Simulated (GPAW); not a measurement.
The system is SiC (Moissanite).

```
Si C
1.0
     3.07600    0.00000    0.00000
    -1.53800    2.66389    0.00000
     0.00000    0.00000    5.04800
Si C
2 2
Direct
  0.66667 0.33333 0.50000
  0.33333 0.66667 0.00000
  0.66667 0.33333 0.88500
  0.33333 0.66667 0.38500
```

* Program: GPAW 26.7.0
* Task: relaxation of cell and atoms
* Functional: LDA
* Potentials or basis: the program's PAW data sets (release 1.2.1) made for this functional
* Cutoff: 800 eV
* Basis: pw
* k mesh: 7 × 7 × 4
* Occupations: fermi-dirac, width 0.05 eV
* Spin: no spin polarisation

At the start: pressure -2.8 GPa; volume 10.34 Å³/atom.

Q: How do energy, volume and symmetry change on relaxing?

A: Over 6 steps the energy falls by 10.1 meV/atom and the volume is 10.20 Å³/atom (-1.3 %); space group P6_3mc (No. 186, to 0.05 Å).

Step by step:
| step | energy change (eV) | largest force (eV/Å) | pressure (GPa) | volume (Å³) |
| --- | --- | --- | --- | --- |
| 1 | 0.0000 | 0.7433 | -2.84 | 41.36 |
| 2 | -0.0266 | 0.4151 | -2.61 | 41.28 |
| 3 | -0.0386 | 0.0795 | -1.75 | 41.11 |
| 4 | -0.0393 | 0.0229 | -1.54 | 41.07 |
| 5 | -0.0401 | 0.0328 | -0.72 | 40.92 |
| 6 | -0.0403 | 0.0241 | -0.12 | 40.82 |

Final structure:
```cif
data_structure
_symmetry_space_group_name_H-M 'P 1'
_symmetry_Int_Tables_number 1
_cell_length_a 3.0628
_cell_length_b 3.0628
_cell_length_c 5.0239
_cell_angle_alpha 90.000
_cell_angle_beta 90.000
_cell_angle_gamma 120.000
_cell_volume 40.82
loop_
_atom_site_label
_atom_site_type_symbol
_atom_site_fract_x
_atom_site_fract_y
_atom_site_fract_z
_atom_site_occupancy
Si1 Si 0.66667 0.33333 0.50443 1
Si2 Si 0.33333 0.66667 0.00443 1
C1 C 0.66667 0.33333 0.88057 1
C2 C 0.33333 0.66667 0.38057 1
```

Caveat: the real-space grid changes only in steps as the cell moves.

Run time: the LDA cell relaxation behind this (4 atoms in its input) took 2.1 min of wall time on one thread of Intel Xeon Platinum 8259CL (Skylake/Cascade Lake). The host was shared with other jobs, which can slow a run.
